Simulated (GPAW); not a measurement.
A run of GPAW 26.7.0:

The input run.py:

```python
from ase import Atoms
from ase.dft.bandgap import bandgap
from ase.io import write
from ase.units import GPa
from gpaw import GPAW, PW

atoms = Atoms(['Mo', 'Mo', 'N', 'N', 'N', 'N'],
              cell=[[5.364707, -1.869004, 0.0],
                    [5.364707, 1.869004, 0.0],
                    [-1.585762, 0.0, 3.873205]],
              scaled_positions=[[0.616846, 0.616846, 0.307843],
                                [0.383154, 0.383154, 0.692157],
                                [0.584995, 0.584995, 0.844912],
                                [0.415005, 0.415005, 0.155088],
                                [0.833405, 0.833405, 0.55653],
                                [0.166595, 0.166595, 0.44347]],
              pbc=True)

calc = GPAW(mode=PW(800),
            xc='LDA',
            kpts={'size': (5, 5, 5), 'gamma': True},
            occupations={'name': 'fermi-dirac', 'width': 0.05},
            nbands=43,
            convergence={'density': 1e-05, 'energy': 1e-05},
            maxiter=150,
            txt='gpaw.txt')
atoms.calc = calc
energy = atoms.get_potential_energy()
forces = atoms.get_forces()
stress = atoms.get_stress()
calc.write('gs.gpw')
write('result.traj', atoms)
print(f'Energy: {energy:.6f} eV')
print('Forces (eV/A):')
print(forces.round(4))
print('Stress (GPa):', (stress / GPa).round(3))
print('Fermi level:', round(calc.get_fermi_level(), 4), 'eV')
print(f'Gap: {bandgap(calc)[0]:.4f} eV, direct: {bandgap(calc, direct=True)[0]:.4f} eV')

path = atoms.cell.bandpath('XGY,LGZ,NGM,RG', npoints=100, eps=1e-4)
bs_calc = calc.fixed_density(kpts=path, symmetry='off', nbands=62,
                             convergence={'bands': 'CBM+6.0', 'eigenstates': 1e-6}, txt='bands.txt')
bs = bs_calc.band_structure()
bs.write('bs.json')
print(f'Gap on the path: {bandgap(bs_calc)[0]:.4f} eV')
```

Potentials or basis: the program's PAW data sets (release 1.2.1) made for this functional, pw.

Run with:

```bash
$ OMP_NUM_THREADS=1 python run.py
```

Hardware: 1 thread of Arm Neoverse V1 (shared host).

**Question.** How long does it take, and how much memory?

**Answer.** Run time: 9.4 min on 1 thread of Arm Neoverse V1 (shared host), peak memory 0.92 GiB. Counts: scf iterations 18, plane waves 4018, bands 43, k points 39.
